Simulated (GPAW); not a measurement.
The system is TaTi3.

```
Ta Ti
1.0
     0.00000    3.26653    3.26653
     3.26653    0.00000    3.26653
     3.26653    3.26653    0.00000
Ta Ti
1 3
Direct
  0.00000 0.00000 0.00000
  0.50000 0.50000 0.50000
  0.75000 0.75000 0.75000
  0.25000 0.25000 0.25000
```

The cell comes from a database or a generator and needn't be the stable form of this composition.

```yaml
Program: GPAW 26.7.0
Task: relaxation of cell and atoms
Functional: PBEsol
Dispersion: D3
Potentials_or_basis: PAW data sets generated in the run's folder for this functional
Cutoff: 600 eV
Basis: pw
k_mesh: 7 × 7 × 7
Occupations: fermi-dirac, width 0.05 eV
Spin: no spin polarisation
```

At the start: pressure -10.0 GPa; volume 17.43 Å³/atom.

Problem. How do energy, volume and symmetry change on relaxing?

Solution. Over 4 steps the energy falls by 39.3 meV/atom and the volume is 16.07 Å³/atom (-7.8 %); space group Fm-3m (No. 225, to 0.05 Å).

Step by step:
```
step  energy change (eV)  largest force (eV/Å)  pressure (GPa)  volume (Å³)
   1              0.0000                0.0000           -9.99        69.71
   2             -0.0437                0.0000           -8.72        68.90
   3             -0.1562                0.0000            0.53        64.03
   4             -0.1572                0.0000           -0.02        64.28
```

Final structure:
```
CELL_PARAMETERS angstrom
0.00000 3.17949 3.17949
3.17949 0.00000 3.17949
3.17949 3.17949 0.00000
ATOMIC_POSITIONS crystal
Ta 0.00000 0.00000 0.00000
Ti 0.50000 0.50000 0.50000
Ti 0.75000 0.75000 0.75000
Ti 0.25000 0.25000 0.25000
```

Caveat: the real-space grid changes only in steps as the cell moves; pairwise dispersion overbinds metals, which lowers pressure and volume.

Timing: the PBEsol+D3 cell relaxation behind this (4 atoms in its input) took 3.3 min on one thread of Arm Neoverse V2. The host was shared with other jobs.
